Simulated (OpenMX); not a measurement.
**SnS: Berry-phase polarisation with LDA**

The system is SnS.

```
CELL_PARAMETERS angstrom
0.00000 2.90000 2.90000
2.90000 0.00000 2.90000
2.90000 2.90000 0.00000
ATOMIC_POSITIONS crystal
Sn 0.50000 0.50000 0.50000
S 0.00000 0.00000 0.00000
```

Measurements of this composition are mostly on another form, of space group No. 62.

```yaml
Program: OpenMX 3.8.5
Task: Berry-phase polarisation
Functional: LDA
Potentials_or_basis: OpenMX 2013 LDA set, Sn7.0-s3p2d2, S7.0-s2p2d1f1, grid cutoff 500 Ry
k_mesh: 9 × 9 × 9
Occupations: fermi-dirac, width 0.05 eV
Spin: no spin polarisation
Mixing_scheme: rmm-diisk
SCF_threshold: 1e-08 Ha
Solver: band
Max_SCF_cycles: 100
k_mesh_for_the_Berry_phase: 9 × 9 × 9
```

```
Mulliken charges : Sn +0.35; S -0.35 e
```

Levels at points of the mesh, in eV from the Fermi level:
```
           k point  band 8  band 9  band 10  band 11  band 12  band 13
(0.00, 0.00, 0.00)   -2.74   -2.74    -2.74     4.48     4.48     4.48
```

It took 80 s on 1 thread of Arm Neoverse V1 (shared host), peak memory 0.79 GiB.

Caveat: Mulliken charges move with the basis; this odd mesh misses L, where the gap lies, so gap, dielectric constants and Born charges aren't listed; the basis of atomic orbitals isn't converged, which shifts pressures, moduli and gaps.
